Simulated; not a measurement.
**BP films: biaxial stress and wafer bow**

Plane-wave DFT, PBE, scalar-relativistic PAW potentials, cutoff 420 eV, no spin-orbit coupling; no spin polarisation. BP in space group P6_3mc, a structure that wasn't matched to a measured phase, strained equally along a and b of the conventional cell, with c and the atoms relaxed within the symmetry (a film with c along the normal). Stress is the in-plane mean, tension positive.

| strain (%) | stress (GPa) | E − E(0) (meV/atom) |
| --- | --- | --- |
| -3.0 | -15.51 | 32.2 |
| -2.0 | -9.92 | 14.0 |
| -1.0 | ? | 3.4 |
| +0.0 | 0.00 | 0.0 |
| +1.0 | 4.37 | 3.3 |
| +2.0 | 8.37 | 12.8 |
| +3.0 | 12.01 | 28.1 |

Problem. Fit the stress, get the biaxial modulus and predict the missing row.

Solution. A parabola through the given rows is σ = -0.01 + 4.582 ε -0.1937 ε² GPa (ε in %), so M = dσ/dε = 458 GPa at zero. It predicts -4.79 GPa at -1.0 %; the run gave -4.76 GPa. The miss is 0.03 GPa, so the fit holds. The negative square term means that the film is stiffer in compression than in tension. The energies check it: E/V = Mε² at small strain, and a cubic fit with V = 11.76 Å³/atom gives M = 457 GPa, in agreement.

Problem. How much does a 100 nm film at +0.5 % strain bow a 300 mm Si(001) wafer 775 μm thick?

Solution. The fit, without its small constant, gives σ = 2.24 GPa. Stoney's formula, κ = 6σt_f/(M_s t_s²) with M_s = 180.5 GPa for Si(001) (literature), gives |κ| = 12.40×10⁻³ m⁻¹ and a bow κr²/2 = 139.5 μm at r = 150 mm, with the film side concave (tension pulls the edges up). This assumes a single-crystal or fully textured, unrelaxed film at 0 K.

Cost: about 4 core-minutes for the runs cited, on Arm Neoverse V1 (shared hosts).

This wurtzite form isn't the usual stable structure of the compound.